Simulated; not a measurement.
# Al3Pt2: the cost of one run

Method: DFT PBE, scalar-relativistic, plane waves, PAW.

5 further runs of the same task are left out: 5 set aside as unsound or not needed.

**1. Starting point**

It takes space group P-3m1 (No. 164, trigonal). The conventional cell has a = 4.242 Å, b = 4.242 Å, c = 5.232 Å, α = 90.00°, β = 90.00°, γ = 120.00°. Around Al (site symmetry -3m) lie 6 Pt at 2.60 Å. Around Al (site symmetry 3m) lie 5 Pt at 2.51 to 2.72 Å. Around Pt (site symmetry 3m) lie 8 Al at 2.51 to 2.72 Å.

Coordinates:

```cif
data_structure
_symmetry_space_group_name_H-M 'P 1'
_symmetry_Int_Tables_number 1
_cell_length_a 4.2418
_cell_length_b 4.2418
_cell_length_c 5.2316
_cell_angle_alpha 90.000
_cell_angle_beta 90.000
_cell_angle_gamma 120.000
_cell_volume 81.52
loop_
_atom_site_label
_atom_site_type_symbol
_atom_site_fract_x
_atom_site_fract_y
_atom_site_fract_z
_atom_site_occupancy
Al1 Al 0.00000 0.00000 0.00000 1
Al2 Al 0.33333 0.66667 0.64690 1
Al3 Al 0.66667 0.33333 0.35310 1
Pt1 Pt 0.33333 0.66667 0.16688 1
Pt2 Pt 0.66667 0.33333 0.83312 1
```

It goes back to an entry of the Materials Project, which need not be the stable form.

This cell was relaxed beforehand with the same method: volume 16.30 Å³/atom, gap on the mesh none (metal).

**2. What is varied**

The energy is mapped over a normal mode and a strain (zone-centre modes of the cell shown) (x along [1 0 0], y along [1 2 0], z along [0 0 1] of the conventional cell).

- amplitude of mode 14 (319 cm⁻¹), largest displacement in the unstrained cell: 11 values from −0.262 to 0.262 Å
- strain +e along z and -e/2 along x and y: 7 values from −7.00 to 7.00 %

Nothing else is relaxed (the pattern is fixed in fractional coordinates). Energies count from the relaxed high-symmetry cell. Points are written as (first, second).

The modes come from a phonon run on the reference cell, made beforehand.

The patterns, per unit of each coordinate (Å):

| atom | x1 | y1 | z1 |
| --- | --- | --- | --- |
| Al1 | 0.000 | 1.000 | 0.000 |
| Al2 | 0.000 | -0.156 | 0.000 |
| Al3 | 0.000 | -0.156 | 0.000 |
| Pt4 | 0.000 | -0.048 | 0.000 |
| Pt5 | 0.000 | -0.048 | 0.000 |

**3. Point (−0.105 Å, −7.00 %)**

Input file input.yaml:

```yaml
crystal:
  lattice:
    - [4.3902156112, 0.0, 0.0]
    - [-2.1951078056, 3.8020382474, 0.0]
    - [0.0, 0.0, 4.8653519824]
  atoms:
    - { symbol: Al, position: [-0.0142644541, -0.0285289082, 0.0] }
    - { symbol: Al, position: [0.3355521787, 0.6711043574, 0.6469027883] }
    - { symbol: Al, position: [0.668885512, 0.3377710241, 0.3530972117] }
    - { symbol: Pt, position: [0.3340128898, 0.6680257796, 0.1668829328] }
    - { symbol: Pt, position: [0.6673462231, 0.3346924463, 0.8331170672] }
basis:
  ecutwfc: 420
kpoints:
  mp_grid: { grid: [12, 12, 8] }
hamiltonian:
  xc: pbe
  pseudopotentials: { kind: paw }
scf:
  occupations: { method: gaussian, width: 0.15 }
output:
  forces: true
  stress: true
  eigenvalues: true
```

Launch:

```
$ dft run input.yaml --threads 4 --pin off --max-ram 8192MiB --backend cpu --events-out ev --progress --plain --runs-dir out
```

Q: Estimate wall time and peak memory on 4 threads of Arm Neoverse N1, shared host.

About 29 s, with a peak of 0.76 GiB.
